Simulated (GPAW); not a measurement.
# Al (P6_3/mmc) in GPAW: equation of state with r2SCAN

Aim: the equation of state of Al with r2SCAN.

Program: GPAW 26.7.0. These are calculated values, not measurements. Logs are shortened: lines on timing, memory, paths and dates and some standing lists are left out, and cuts for length are marked. The log counts tension as positive stress, the text compression.

### Step 1. The structure

It takes space group P6_3/mmc (No. 194, hexagonal). Conventional cell: a = 2.812 Å, b = 2.812 Å, c = 4.867 Å, α = 90.00°, β = 90.00°, γ = 120.00°. Al (site symmetry -6m2) has 12 Al at 2.81 to 2.93 Å as nearest neighbours.

This isn't the form of Al at room conditions, which is fcc.

### Step 2. Equation of state, r2SCAN

run.py

```python
from ase import Atoms
from ase.eos import EquationOfState
from ase.io import Trajectory
from ase.units import GPa
from gpaw import GPAW, PW

atoms = Atoms(['Al', 'Al'],
              cell=[[2.8124553515, 0.0, 0.0],
                    [-1.4062276757, 2.4356577814, 0.0],
                    [0.0, 0.0, 4.86685]],
              scaled_positions=[[0.3333333333, 0.6666666667, 0.25],
                                [0.6666666667, 0.3333333333, 0.75]],
              pbc=True)

traj = Trajectory('eos.traj', 'w')
volumes, energies = [], []
for x in [0.94, 0.96, 0.98, 1.0, 1.02, 1.04, 1.06]:
    a = atoms.copy()
    a.set_cell(atoms.cell * x**(1 / 3), scale_atoms=True)
    calc = GPAW(mode=PW(600),
                xc='MGGA_X_R2SCAN+MGGA_C_R2SCAN',
                kpts={'size': (11, 11, 6), 'gamma': True},
                occupations={'name': 'fermi-dirac', 'width': 0.05},
                nbands=10,
                convergence={'density': 1e-05, 'energy': 1e-05},
                maxiter=150,
                txt=f'eos-{x:.2f}.txt')
    a.calc = calc
    energies.append(a.get_potential_energy(force_consistent=True))
    volumes.append(a.get_volume())
    p = -a.get_stress()[:3].mean() / GPa
    calc.write(f'eos-{x:.2f}.gpw')
    traj.write(a)
    print(f'{x:.2f} {volumes[-1]:10.4f} A^3 {energies[-1]:14.6f} eV {p:9.3f} GPa', flush=True)

v0, e0, B = EquationOfState(volumes, energies, eos='birchmurnaghan').fit()
print(f'V0 = {v0:.4f} A^3, E0 = {e0:.6f} eV, B0 = {B / GPa:.2f} GPa')
```

Potentials or basis: GPAW PAW data sets (gpaw-data 1.2.1), pw.

Launch:

```
$ OMP_NUM_THREADS=1 python run.py
```

Log:

```text
__  _  _
 | _ |_)|_||  |
 |__||  | ||/\| - 26.7.0

Input parameters:
  mode=PW(ecut=600.0),
  convergence={'density': 1e-05, 'energy': 1e-05},
  kpts=MonkhorstPack(size=(11, 11, 6), gamma=True),
  maxiter=150,
  nbands=10,
  occupations=Occupations(name='fermi-dirac', width=0.05),
  xc=XC(name='MGGA_X_R2SCAN+MGGA_C_R2SCAN')

Diagonalizing LCAO Hamiltonian
Converting LCAO to pw mode

          Al

        Al

Atoms  # Å, Bohr magnetons
|   | symbol |         x |        y |        z |    initial magnetic moments |
|---|--------|-----------|----------|----------|-----------------------------|
| 0 |     Al | -0.000000 | 1.601826 | 1.200268 | ( 0.0000,  0.0000,  0.0000) |
| 1 |     Al |  1.387222 | 0.800913 | 3.600805 | ( 0.0000,  0.0000,  0.0000) |

Unit cell  # Å
| periodic |         x |        y |        z |  lengths |     angles |
|----------|-----------|----------|----------|----------|------------|
|      yes |  2.774445 | 0.000000 | 0.000000 | 2.774445 |  90.000000 |
|      yes | -1.387222 | 2.402739 | 0.000000 | 2.774445 |  90.000000 |
|      yes |  0.000000 | 0.000000 | 4.801074 | 4.801074 | 120.000000 |

Number of symmetries: 12
Symmetry operations  # r_c * U_cc + t_c -> r_c
|    | kind |            matrix            |
|----|------|------------------------------|
|  0 |  σ   |  1, 1, 0,  0,-1, 0,  0, 0, 1 |
|  1 |  S6  |  1, 1, 0, -1, 0, 0,  0, 0,-1 |
|  2 |  E   |  1, 0, 0,  0, 1, 0,  0, 0, 1 |
|  3 |  C2  |  1, 0, 0, -1,-1, 0,  0, 0,-1 |
|  4 |  C2  |  0, 1, 0,  1, 0, 0,  0, 0,-1 |
|  5 |  C3  |  0, 1, 0, -1,-1, 0,  0, 0, 1 |
|  6 |  S6  |  0,-1, 0,  1, 1, 0,  0, 0,-1 |
|  7 |  σ   |  0,-1, 0, -1, 0, 0,  0, 0, 1 |
|  8 |  σ   | -1, 0, 0,  1, 1, 0,  0, 0, 1 |
|  9 |  i   | -1, 0, 0,  0,-1, 0,  0, 0,-1 |
| 10 |  C3  | -1,-1, 0,  1, 0, 0,  0, 0, 1 |
| 11 |  C2  | -1,-1, 0,  0, 1, 0,  0, 0,-1 |

BZ-sampling:
  Number of BZ points: 726
  Number of IBZ points: 84

  Monkhorst-Pack size: [11, 11, 6]
  Monkhorst-Pack shift: [0.0, 0.0, 0.08333333333333333]

K-points  # in reciprocal-cell coordinates
|     |                                coordinates |     weight |
|-----|--------------------------------------------|------------|
|   0 | (  0.00000000,   0.00000000,   0.00000000) | 0.00137741 |
|   1 | (  0.00000000,   0.00000000,   0.16666667) | 0.00275482 |
|   2 | (  0.00000000,   0.00000000,   0.33333333) | 0.00275482 |
|   3 | (  0.00000000,   0.00000000,   0.50000000) | 0.00137741 |
|   4 | (  0.09090909,   0.00000000,  -0.33333333) | 0.00826446 |
|   5 | (  0.09090909,   0.00000000,  -0.16666667) | 0.00826446 |
|   6 | (  0.09090909,   0.00000000,   0.00000000) | 0.00826446 |
|   7 | (  0.09090909,   0.00000000,   0.16666667) | 0.00826446 |
|   8 | (  0.09090909,   0.00000000,   0.33333333) | 0.00826446 |
|   9 | (  0.09090909,   0.00000000,   0.50000000) | 0.00826446 |
| ... |                                            |            |
|  83 | (  0.45454545,   0.45454545,   0.50000000) | 0.00826446 |

Plane wave coefficients: 1093
Cutoff: 600.0 eV

Spin-components: 1 (collinear spins)
Bands:           10
Projectors:      10
Spin-degeneracy: 2
Datatype:        complex128

Parallelization:
  kpt:    1
  domain: 1
  band:   1

Density:
  Valence electrons: 6.0
  Components: 1
  Grid points: [16 16 28]
  Charge: 0.0  # |e|

Potential:
  Grid points: [16 16 28]

species:
  Al:
    name:    Aluminium
    Z:       13.0
    valence: 3
    core:    10
    charge:  0.0  # [|e|]
    compensation charges:
      type: gauss
      rc: 0.34  # [Å]
      lmax: 2
    cutoffs:
      filter: 1.91  # [Å]
      core: 2.36  # [Å]
    projectors
    | kind |    occ | energy [eV] | rcut [Å] |
    |------|--------|-------------|----------|
    |   3s |  2.000 |      -7.753 |    1.085 |
    |   3p |  1.000 |      -2.712 |    1.085 |
    |    s |        |      19.459 |    1.085 |
    |    p |        |      24.499 |    1.085 |
    |    d |        |       0.000 |    1.085 |

    Using partial waves for Al as LCAO basis

Reference energy: -13206.846530  # eV

eigensolver:
  PPCG
  Converge bands: occupied
  niter=2

density mixing:
  MSR1-Mixer
  Pratt-step length: 0.05
  Maximum mixing coefficient: 0.75
  Old densities: 10
  SVD Regularization: 0.005
  Good broyden scale: 1.0
  Trust region scale: 1.0
  Backstep threshold: 4.0
  History deletion threshold: 6.0
  Fourier metric: weight=20.0, sigma=0.015

occupation numbers:
  Fermi-Dirac:
    width: 0.0500  # eV

poisson solver:
  ecut: 4800.0  # eV

xc functional:
  name: MGGA_X_R2SCAN+MGGA_C_R2SCAN with 2 nearest neighbor stencil

convergence criteria:
- Maximum integral of absolute [dens]ity change: 1e-05 electrons / valence electron
- Maximum [total energy] change in last 3 cyles: 1e-05 eV / valence electron
- Maximum integral of absolute [eigenst]ate change: 4e-08 eV^2 / valence electron
maximum number of iterations: 150

SCF iterations
|iter     | |      energy | eigst |  dens |
|---------|-|-------------|-------|-------|
|iter:   1| |  -13.493141 | -0.09 |       |
|iter:   2| |  -13.197549 | -2.33 | -1.00 |
|iter:   3| |-6488.529107 | +3.48 | -0.97 |
|iter:   4| |  -11.688371 | +2.41 | +1.35 |
|iter:   5| |  -13.200812 | -0.56 | -1.64 |
|iter:   6| |  -13.201684 | -3.10 | -1.87 |
|iter:   7| |  -13.201757 | -3.78 | -2.18 |
|iter:   8| |  -13.201763 | -6.49 | -2.56 |
|iter:   9| |  -13.201763c| -7.58c| -3.69 |
|iter:  10| |  -13.201763c| -7.38 | -3.83 |
|iter:  11| |  -13.201763c| -8.29c| -4.40 |
|iter:  12| |  -13.201763c| -8.18c| -4.59 |
|iter:  13| |  -13.201763c| -8.39c| -4.88 |
|iter:  14| |  -13.201763c| -9.37c| -5.69c|

Converged in 14 steps
Energy contributions relative to reference atoms: (reference = -13206.846530)

Energy contributions:
  Kinetic:           4.062643
  Coulomb:           0.030005
  Zero:             -0.027467
  External:          0.000000
  Xc:              -17.264852
  Entropy:          -0.004182
  Spinorbit:         0.000000
  ----------------------------
  Free energy:     -13.203854
  Extrapolated:    -13.201763

dipole moment: (-0.000001, -0.000001, -0.000002)  # |e|*Ang

Fermi level: 7.538
Eigenvalues  # (at kpt = [0.000, 0.000, 0.000])
| band index |      eig [eV] | occ [0-2] |
|------------|---------------|-----------|
|          0 |        -4.610 |     2.000 |
|          1 |         2.007 |     2.000 |
|          2 |         2.147 |     2.000 |
|          3 |        19.522 |     0.000 |
|          4 |        20.125 |     0.000 |
|          5 |        20.125 |     0.000 |
|          6 |        20.136 |     0.000 |
|          7 |        20.136 |     0.000 |
|          8 |        21.306 |     0.000 |
|          9 |        23.741 |     0.000 |

No gap
No difference between direct/indirect transitions

Stress tensor  # eV/Ang^3
|         x |         y |         z |
|-----------|-----------|-----------|
| -0.018377 |  0.000000 |  0.000000 |
|  0.000000 | -0.018377 | -0.000000 |
|  0.000000 | -0.000000 |  0.024563 |

# Writing to eos-0.96.gpw (mode='')
```

Wall time 5.5 min (1 thread of Arm Neoverse V2, shared host); peak memory 0.43 GiB.

What came out:

| Item | Value |
| --- | --- |
| Equilibrium volume | 16.12 Å³/atom (rough: see the caveat) |
| Bulk modulus at fixed shape and positions | 89 GPa (rough) |

Energy against volume, from the lowest point:
```
volume (Å³/atom)  energy (meV/atom)
          15.669               3.43
          16.003               0.00
          16.336               0.53
          16.669               4.62
          17.003              11.91
          17.336              22.04
          17.670              34.72
```

Caveat: the cell was scaled at fixed shape and fractional positions, which overstates the stiffness of a crystal with free parameters, most of all of layers and chains; the PAW data sets were made with another functional, which shifts forces and pressure a little.
